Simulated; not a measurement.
Random displacements in ZrO₂

Theory: DFT PBE, scalar-relativistic, plane waves, PAW. The runs took a 420 eV cutoff, a Γ-centred 6×6×6 mesh and Gaussian smearing (0.05 eV). No spin polarisation. Energies are free energies at this smearing, counted from the undisturbed cell; pressure is positive in compression.

Reference structure (as given, not relaxed at this level; this fluorite-type form isn't the usual structure):

```xyz
12
Lattice="5.0700 0.0000 0.0000 0.0000 -5.0700 0.0000 0.0000 0.0000 -5.0700" Properties=species:S:1:pos:R:3 pbc="T T T"
Zr    0.0000   -2.5350   -2.5350
Zr    2.5350    0.0000   -2.5350
Zr    2.5350   -2.5350    0.0000
Zr    0.0000    0.0000    0.0000
O     1.2675   -1.2675   -1.2675
O     3.8025   -3.8025   -1.2675
O     3.8025   -1.2675   -3.8025
O     1.2675   -3.8025   -3.8025
O     3.8025   -3.8025   -3.8025
O     1.2675   -1.2675   -3.8025
O     1.2675   -3.8025   -1.2675
O     3.8025   -1.2675   -1.2675
```

After a displacement of all atoms with no net shift and a strain of the cell, the run gives ΔE = 102.1 meV/atom; stress (xx, yy, zz, yz, xz, xy; compression positive) (10.02, 18.73, 10.74, -3.39, 0.96, -0.23) GPa; gap on the mesh 3.17 eV.

| atom | Fx (eV/Å) | Fy | Fz |
| --- | --- | --- | --- |
| Zr1 | -0.906 | 0.294 | 0.897 |
| Zr2 | 0.810 | -0.993 | 1.117 |
| Zr3 | 1.093 | 1.137 | -0.443 |
| Zr4 | 0.026 | -1.654 | -0.260 |
| O5 | -0.588 | 2.509 | -1.011 |
| O6 | -2.367 | 1.465 | -0.182 |
| O7 | 0.355 | -1.337 | -1.051 |
| O8 | -0.873 | -0.355 | 0.241 |
| O9 | 0.018 | 1.762 | -0.202 |
| O10 | -0.351 | 0.365 | 0.416 |
| O11 | 2.061 | -2.232 | -0.677 |
| O12 | 0.722 | -0.961 | 1.155 |

Q: Which displacements (Å, in the unstrained cell) and strain were applied?

A:
| atom | ux | uy | uz |
| --- | --- | --- | --- |
| Zr1 | 0.04 | 0.07 | -0.05 |
| Zr2 | -0.03 | 0.01 | -0.06 |
| Zr3 | -0.02 | -0.07 | -0.02 |
| Zr4 | -0.02 | 0.08 | -0.01 |
| O5 | -0.01 | -0.14 | 0.07 |
| O6 | 0.12 | -0.09 | -0.03 |
| O7 | -0.01 | 0.04 | 0.05 |
| O8 | 0.07 | 0.04 | 0.03 |
| O9 | 0.03 | -0.10 | 0.01 |
| O10 | 0.04 | 0.00 | -0.02 |
| O11 | -0.11 | 0.12 | 0.09 |
| O12 | -0.08 | 0.03 | -0.07 |
Strain (Voigt, engineering shear): (0.0030, -0.0133, 0.0007, 0.0054, 0.0121, 0.0033).

Cost: 1 run of about 1.3 core-minutes, on Arm Neoverse V2 (shared hosts).